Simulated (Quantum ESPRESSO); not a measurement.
**TaRu under changes of volume**

One of the cells (15.794 Å³/atom); the others are scaled copies at fixed shape and fractional positions:

```xyz
2
Lattice="3.0530 0.0000 0.0000 0.0000 3.0530 0.0000 0.0000 0.0000 3.3890" Properties=species:S:1:pos:R:3 pbc="T T T"
Ta    1.5265    1.5265    1.6945
Ru    0.0000    0.0000    0.0000
```

| Property | Result |
| --- | --- |
| Program | Quantum ESPRESSO 7.5 |
| Functional | r2SCAN |
| Potentials or basis | SG15 PBE 1.2 |
| Cutoff | 1020 eV |
| Density cutoff | 4082 eV |
| k mesh | 5 × 5 × 4 |
| Occupations | fermi-dirac, width 0.05 eV |
| Spin | no spin polarisation |

| volume (Å³/atom) | energy over the lowest point (meV/atom) | pressure (GPa) |
| --- | --- | --- |
| 14.846 | 13.30 | 9.3 |
| 15.162 | ? | ? |
| 15.478 | 0.00 | -2.6 |
| 15.794 | 9.92 | -7.7 |
| 16.110 | 29.64 | -12.4 |
| 16.426 | 58.20 | -16.6 |
| 16.742 | 94.72 | -20.4 |

**Question.** What does the run at 15.162 Å³/atom give?

**Answer.** Energy over the lowest point 0.81 meV/atom; pressure 3.1 GPa.

Worked out: A Birch-Murnaghan fit of order 3 (a polynomial in V^(-2/3)) to the other rows has its minimum at 15.34 Å³/atom with B0 = V·E''(V) = 275 GPa and B' = 3.7 at fixed shape and positions, which overstates the stiffness. It gives 0.73 meV/atom at 15.162 Å³/atom, against the run's 0.81, and -dE/dV = 3.3 GPa, against 3.1.

Energies are extrapolated to zero smearing.

Caveats: all runs use coarse meshes; the potentials were made for another functional, which shifts forces and pressure.

Run times: 7 timed runs behind this (r2SCAN single point; inputs of 2 atoms) took 49 to 62 s of wall time each (median 58 s), on 2 MPI ranks of Intel Xeon 6975P-C (Granite Rapids). Launch command: `OMP_NUM_THREADS=1 mpirun -n 2 pw.x -nk 2 -in pw.in > pw.out`. The hosts were shared with other jobs, which can slow a run.
